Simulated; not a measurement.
The calculation used DFT PBE, scalar-relativistic, plane waves, PAW. Settings: cutoff 420 eV, Γ-centred meshes no coarser than 0.19 Å⁻¹ for metals and 0.3 Å⁻¹ for insulators (2π included), Gaussian smearing.

All energies are static (0 K, no zero-point motion). Larger cells and other orderings weren't all tried, so the list isn't exhaustive. The k mesh leaves about 4 meV/atom of noise in metals. No run is spin-polarised.

25 distinct structures were compared, and only named types are asked about.

**Question.** Which is lower for Na, the omega or the samarium (9R) structure, and by how much?

**Answer.** The samarium (9R) structure, by 11 meV/atom. It takes 37.2 Å³/atom against 37.3.

**Question.** Which is lower for Na, the omega or the bcc structure, and by how much?

**Answer.** The bcc structure, by 11 meV/atom. It takes 37.1 Å³/atom against 37.3.

**Question.** Which is lower for Na, the omega or the indium (bct) structure, and by how much?

**Answer.** The indium (bct) structure, by 11 meV/atom. It takes 37.0 Å³/atom against 37.3.

Cost: 1 run of about 0.26 core-minutes, on AMD EPYC (Zen 3) (shared hosts).